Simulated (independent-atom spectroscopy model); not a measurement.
**Microprobe k-ratios of CaGe**

Material: CaGe, density 3.786 g/cm³ (from a DFT-relaxed cell). Simulated microprobe data: single-scattering Monte Carlo (8000 tracks, Dirac elastic cross sections, Joy-Luo stopping), k-ratios against notional pure-element standards, absorption on the way out, no fluorescence or Coster-Kronig feeding. H to Be give no line.

Input settings:

```yaml
task: "epma"
elements: ["Ca", "Ge"]
counts: [1, 1]
density: 3.786   # g/cm^3
beam_energy: 25.0   # keV
take_off_angle: 40   # deg
```

Beam 25 keV at normal incidence, take-off angle 40°.

| line | mass share (%) | k-ratio | k / mass fraction | escaping fraction | mean depth (nm) |
| --- | --- | --- | --- | --- | --- |
| Ca Kα | 35.6 | 0.334 | 0.94 | 0.79 | 1000 |
| Ge Lα | 64.4 | 0.458 | 0.71 | 0.36 | 1200 |

Run: 1.4 s of CPU time on 1 thread of Intel(R) Xeon(R) Processor @ 2.60GHz (shared host), peak memory 0.87 GiB. The time includes the standards where they had not yet been cached.
